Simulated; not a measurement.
# Deforming Mg$_{2}$Si

```
CELL_PARAMETERS angstrom
0.00000 3.19500 3.19500
3.19500 0.00000 3.19500
3.19500 3.19500 0.00000
ATOMIC_POSITIONS crystal
Mg 0.25000 0.25000 0.25000
Mg 0.75000 0.75000 0.75000
Si 0.00000 0.00000 0.00000
```

Atoms are numbered in the order listed.

The cell comes from COD entry 9009039, which wasn't checked; take it as a given geometry. It differs from other determinations.

Level of theory: DFT, LDA, all-electron LAPW, scalar-relativistic.

Settings: a Γ-centred 11×11×11 k mesh, Fermi–Dirac smearing of 0.05 eV, basis error target 1 meV/atom, no spin polarisation.

The unchanged cell is at -3.20 GPa.

Semilocal functionals give too small gaps.

x, y and z are the Cartesian axes of the cell as listed; fractional coordinates follow a strain, and an engineering shear is twice the off-diagonal strain component.

**Question.** One change gave: energy change under 1 meV/atom; stress change (xx, yy, zz, yz, xz, xy) 0.02, 0.02, 0.02, -0.41, -0.41, -0.41 GPa, compression positive. Which change was it?
A. equal xy, yz and zx engineering shear strains of -1 %
B. equal xy, yz and zx engineering shear strains of +1 %
C. equal xy, yz and zx engineering shear strains of +2 %
D. equal xy, yz and zx engineering shear strains of -2 %

**Answer.** B. For equal xy, yz and zx engineering shear strains of -2 %: energy change +3 meV/atom; stress change (xx, yy, zz, yz, xz, xy) 0.08, 0.08, 0.08, 0.87, 0.87, 0.87 GPa, compression positive; change of the force on Mg1 (0.029, 0.029, 0.029) eV/Å. For equal xy, yz and zx engineering shear strains of -1 %: energy change under 1 meV/atom; stress change (xx, yy, zz, yz, xz, xy) 0.02, 0.02, 0.02, 0.43, 0.43, 0.43 GPa, compression positive; change of the force on Mg2 (-0.012, -0.012, -0.012) eV/Å. For equal xy, yz and zx engineering shear strains of +2 %: energy change +3 meV/atom; stress change (xx, yy, zz, yz, xz, xy) 0.07, 0.07, 0.07, -0.80, -0.80, -0.80 GPa, compression positive; change of the force on Mg1 (-0.014, -0.014, -0.014) eV/Å.

Timing: 5 timed runs behind this (inputs of 3 atoms) took 11 to 37 s of wall time each (median 11 s), on one thread of Intel Xeon 6975P-C (Granite Rapids) or Intel Xeon at 2.5 GHz (Skylake/Cascade Lake). Launch command: `dft run input.yaml --threads 1 --pin off --max-ram 4096MiB --backend cpu --events-out ev --progress --plain --runs-dir out`. The hosts were shared, so the times are rough. The program was a development build.
